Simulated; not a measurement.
# Calculated electric field gradients for LaH3O3

The cell is a Materials Project structure (computed, not necessarily an observed phase), atoms as given.

```cif
data_structure
_symmetry_space_group_name_H-M 'P 1'
_symmetry_Int_Tables_number 1
_cell_length_a 6.5145
_cell_length_b 6.5145
_cell_length_c 3.8346
_cell_angle_alpha 90.000
_cell_angle_beta 90.000
_cell_angle_gamma 120.000
_cell_volume 140.93
loop_
_atom_site_label
_atom_site_type_symbol
_atom_site_fract_x
_atom_site_fract_y
_atom_site_fract_z
_atom_site_occupancy
La1 La 0.33333 0.66667 0.31664 1
La2 La 0.66667 0.33333 0.81664 1
H3 H 0.86783 0.72487 0.34948 1
H4 H 0.85705 0.13217 0.34948 1
H5 H 0.27513 0.14295 0.34948 1
H6 H 0.13217 0.27513 0.84948 1
H7 H 0.14295 0.86783 0.84948 1
H8 H 0.72487 0.85705 0.84948 1
O9 O 0.91947 0.61154 0.30617 1
O10 O 0.69206 0.08053 0.30617 1
O11 O 0.38846 0.30794 0.30617 1
O12 O 0.08053 0.38846 0.80617 1
O13 O 0.30794 0.91947 0.80617 1
O14 O 0.61154 0.69206 0.80617 1
```

Atoms are numbered from 1 in the order listed; like atoms form one site, named after its first atom.

Computed with an electronic-structure code: DFT, r2SCAN, plane waves and PAW, scalar-relativistic, 500 eV cutoff, Γ-centred 4×4×6 k-points, Fermi–Dirac smearing 0.02 eV.

Conventions: |V_zz| ≥ |V_yy| ≥ |V_xx|, η = (V_xx − V_yy)/V_zz, C_Q = eQV_zz/h. ν_Q = 3|C_Q|/[2I(2I − 1)].

139La: I = 7/2, Q = 206.0 mb; ²H: I = 1, Q = 2.858 mb; 17O: I = 5/2, Q = -25.58 mb. Q values from Pyykkö, Mol. Phys. 116, 1328 (2018).

(1) Give the quadrupolar parameters of the distinct sites.

## Answers

(1) 

```json
{"site": "La", "atoms (order as listed)": "1, 2", "first shell": "9 O at 2.54–2.62 Å", "C_Q (MHz)": "-19.7", "η": "0.00", "ν_Q (MHz)": "1.41"}
{"site": "H", "atoms (order as listed)": "3, 4, 5, 6, 7, 8", "first shell": "1 O at 0.97 Å", "C_Q (MHz)": "0.304", "η": "0.01", "ν_Q (MHz)": "0.457"}
{"site": "O", "atoms (order as listed)": "9, 10, 11, 12, 13, 14", "first shell": "1 H at 0.97 Å; also 3 La at 2.54–2.62 Å", "C_Q (MHz)": "-8.04", "η": "0.07", "ν_Q (MHz)": "1.21"}
```

An axis of threefold or higher order runs through La, so V_zz lies along it and η is zero. At H V_zz points along its bond to O (within 1°). At O V_zz points along its bond to H (within 3°).

Without spin–orbit coupling (the program notes it for La) the gradients can shift by some per cent, and by up to a factor of two, as the program warns.

Hardware: 1 thread of Arm Neoverse V1 (aarch64; 8 cores open to the job, memory cap 2.5 GiB, no GPU), a shared host with a load of 0.7 a core. Wall time 37 s, CPU time 37 s, peak memory 0.68 GiB.
